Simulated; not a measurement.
**Fe2Si: further runs on the relaxed cell**

One table from this session's results is given with a row withheld; the runs are named, their logs left out.

Computed with an electronic-structure code (DFT PBEsol, scalar-relativistic, plane waves, PAW, unless a step's input says otherwise).

### The system as given

It takes space group P-3m1 (No. 164, trigonal). The conventional cell has a = 3.883 Å, b = 3.883 Å, c = 4.776 Å, α = 90.00°, β = 90.00°, γ = 120.00°. Fe (site symmetry -3m) is surrounded by 8 Fe at 2.39 to 2.40 Å and 6 Si at 2.71 Å. Fe (site symmetry -3m) has 8 Fe at 2.39 to 2.72 Å and 6 Si at 2.40 Å in its first shell of neighbours. Fe (site symmetry 3m) is surrounded by 5 Si at 2.34 to 2.40 Å and 3 Fe at 2.40 Å. Si (site symmetry 3m) has 11 Fe at 2.34 to 2.71 Å in its first shell of neighbours.

Structure file:

```cif
data_structure
_symmetry_space_group_name_H-M 'P 1'
_symmetry_Int_Tables_number 1
_cell_length_a 3.8832
_cell_length_b 3.8832
_cell_length_c 4.7757
_cell_angle_alpha 90.000
_cell_angle_beta 90.000
_cell_angle_gamma 120.000
_cell_volume 62.37
loop_
_atom_site_label
_atom_site_type_symbol
_atom_site_fract_x
_atom_site_fract_y
_atom_site_fract_z
_atom_site_occupancy
Fe1 Fe 0.00000 0.00000 0.00000 1
Fe2 Fe 0.00000 0.00000 0.50000 1
Fe3 Fe 0.33333 0.66667 0.82270 1
Fe4 Fe 0.66667 0.33333 0.17730 1
Si1 Si 0.33333 0.66667 0.32029 1
Si2 Si 0.66667 0.33333 0.67971 1
```

It is the result of an earlier relaxation at this level (volume 10.39 Å³/atom; gap on the mesh: none (metal), site moments up to 2.5 μB).

Set-up of the first run:

input.yaml

```yaml
crystal:
  lattice:
    - [3.843994752, 0.0, 0.0]
    - [-1.921997376, 3.3289971072, 0.0]
    - [0.0, 0.0, 4.7274461167]
  atoms:
    - { symbol: Fe, position: [0.0, 0.0, 0.0], spin: 2.76 }
    - { symbol: Fe, position: [0.0, 0.0, 0.5], spin: 0.23 }
    - { symbol: Fe, position: [0.3333333333, 0.6666666667, 0.8226993562], spin: 0.75 }
    - { symbol: Fe, position: [0.6666666667, 0.3333333333, 0.1773006438], spin: 0.75 }
    - { symbol: Si, position: [0.3333333333, 0.6666666667, 0.3202885762] }
    - { symbol: Si, position: [0.6666666667, 0.3333333333, 0.6797114238] }
basis:
  ecutwfc: 420
kpoints:
  mp_grid: { grid: [12, 12, 8] }
hamiltonian:
  xc: pbesol
scf:
  occupations: { method: gaussian, width: 0.1 }
output:
  forces: true
  stress: true
  eigenvalues: true
  populations: true
magnetization:
  spin_polarized: true
relax:
  adjacent_minimum: "off"
  f_tol: 0.01
  max_steps: 30
  cell: { stress_tol: 0.1, fix: [volume] }
```

On the command line:

```
dft run input.yaml --threads 1 --pin off --max-ram 2560MiB --backend cpu --events-out ev --progress --plain --runs-dir out
```

Steps of the session up to this table: Point at V/V0 = 0.97; Point at V/V0 = 1.03; The cell scaled to 0.94 of its volume; The cell scaled to 1.06 of its volume.

One table of the session follows, with a row left open; its other results are not shown here.

It belongs to the step «Fit of the equation of state». 

| volume (Å³/atom) | energy above the lowest point (meV/atom) | pressure (GPa) | largest moment (μB) |
| --- | --- | --- | --- |
| 9.771 | 33.8 | 18.44 | 2.42 |
| 10.083 | 8.0 | 8.46 | 2.47 |
| 10.394 | 0.0 | 0.00 | 2.51 |
| 10.706 | ? | ? | ? |
| 11.018 | 27.5 | -13.23 | 2.58 |

**Question.** Estimate the row for volume (Å³/atom) = 10.706.

Worked estimate for «energy above the lowest point (meV/atom)». A straight line through the neighbours (10.394, 0.0) and (11.018, 27.5) gives 0.0 + (27.5 − 0.0) × (10.706 − 10.394) / (11.018 − 10.394) = 13.7; a parabola fitted to 3 rows on both sides gives 6.5.

**Answer.** energy above the lowest point (meV/atom): 7.3; pressure (GPa): -7.18; largest moment (μB): 2.55. In «energy above the lowest point (meV/atom)» the line misses by +6.4 and the parabola by -0.8.

Wall times with 6 atoms in the input, where recorded: PBEsol fixed-volume relaxation (4 runs), 4.3 to 5.1 min each; PBEsol cell relaxation, 4.7 min. They ran on one thread of Arm Neoverse V1. Each time covers all that its run computed. The hosts were shared with other jobs. The program was a development build.
